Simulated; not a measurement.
# CrAgO2: further runs on the relaxed cell

One table from this session's results is given with a row withheld; the runs are named, their logs left out.

Program: an electronic-structure code. Level of theory: DFT PBE, scalar-relativistic, plane waves, PAW. These are calculated values, not measurements.

2 further runs of the same task are left out: 2 set aside as unsound or not needed.

## The system as given

Symmetry: R-3m, No. 166, trigonal system. The conventional cell has a = 3.017 Å, b = 3.017 Å, c = 18.705 Å, α = 90.00°, β = 90.00°, γ = 120.00°. Around Cr (site symmetry -3m) lie 6 O at 2.00 Å. Ag (site symmetry -3m) is surrounded by 2 O at 2.13 Å. O (site symmetry 3m) is surrounded by 3 Cr at 2.00 Å and 1 Ag at 2.13 Å.

Structure file:

```xyz
4
Lattice="1.5084 0.8709 6.2350 -1.5084 0.8709 6.2350 0.0000 -1.7418 6.2350" Properties=species:S:1:pos:R:3 pbc="T T T"
Cr    0.0000    0.0000    9.3525
Ag    0.0000    0.0000    0.0000
O     0.0000    0.0000    2.1284
O     0.0000    0.0000   16.5767
```

This cell was relaxed beforehand with the same method: volume 12.29 Å³/atom, gap on the mesh 0.39 eV, site moments up to 2.4 μB.

The first run:

File input.yaml:

```yaml
crystal:
  lattice:
    - [1.4931732244, 0.8620839631, 6.1720227078]
    - [-1.4931732244, 0.8620839631, 6.1720227078]
    - [0.0, -1.7241679261, 6.1720227078]
  atoms:
    - { symbol: Cr, position: [0.5, 0.5, 0.5], spin: 2.64 }
    - { symbol: Ag, position: [0.0, 0.0, 0.0] }
    - { symbol: O, position: [0.1137856654, 0.1137856654, 0.1137856654] }
    - { symbol: O, position: [0.8862143346, 0.8862143346, 0.8862143346] }
basis:
  ecutwfc: 420
kpoints:
  mp_grid: { grid: [15, 15, 15] }
hamiltonian:
  xc: pbe
scf:
  occupations: { method: gaussian, width: 0.02 }
output:
  forces: true
  stress: true
  eigenvalues: true
  populations: true
magnetization:
  spin_polarized: true
relax:
  adjacent_minimum: "off"
  f_tol: 0.01
  max_steps: 30
  cell: { stress_tol: 0.1, fix: [volume] }
```

The run is started by

```bash
$ dft run input.yaml --threads 1 --pin off --max-ram 2560MiB --backend cpu --events-out ev --progress --plain --runs-dir out
```

Steps of the session up to this table: Volume × 0.97; Point at V/V0 = 1.03; Volume × 0.94; The cell scaled to 1.06 of its volume; Volume × 0.91; Volume × 1.10; The cell scaled to 0.88 of its volume.

One table of the session follows, with a row left open; its other results are not shown here.

It belongs to the step «Fit of the equation of state». 

```
volume (Å³/atom)  energy above the lowest point (meV/atom)  pressure (GPa)  gap on the mesh (eV)  largest moment (μB)
          10.812                                      99.0           24.11                  0.27                 2.30
          11.180                                      52.5           16.54                  0.32                 2.33
          11.549                                      22.0           10.11                  0.35                 2.35
          11.917                                         ?               ?                     ?                    ?
          12.286                                       0.0            0.02                  0.39                 2.40
          12.654                                       4.6           -3.92                  0.39                 2.43
          13.023                                      17.5           -7.23                  0.36                 2.45
          13.514                                      45.6          -10.91                  0.31                 2.48
```

Q: Estimate the row for volume (Å³/atom) = 11.917 from the others.

Worked estimate for «energy above the lowest point (meV/atom)». A straight line through the neighbours (11.549, 22.0) and (12.286, 0.0) gives 22.0 + (0.0 − 22.0) × (11.917 − 11.549) / (12.286 − 11.549) = 11.0; a parabola fitted to 4 rows on both sides gives 5.2.

**Answer.** energy above the lowest point (meV/atom): 5.2; pressure (GPa): 4.65; gap on the mesh (eV): 0.37; largest moment (μB): 2.38. In «energy above the lowest point (meV/atom)» the line misses by +5.8 and the parabola by 0.0.

Caveats from the session: The gap on the mesh goes from 0.27 eV at the smallest volume to 0.31 eV at the largest, through a peak of 0.39 eV between.

Wall-clock times with 4 atoms in the input, where recorded: PBE cell relaxation, 82 s; PBE fixed-volume relaxation (7 runs), 2.3 to 3.9 min each. They ran on one thread of Intel Xeon Platinum 8488C (Sapphire Rapids). This isn't a like-for-like benchmark. The hosts were shared, so the times are rough. The program was a development build.
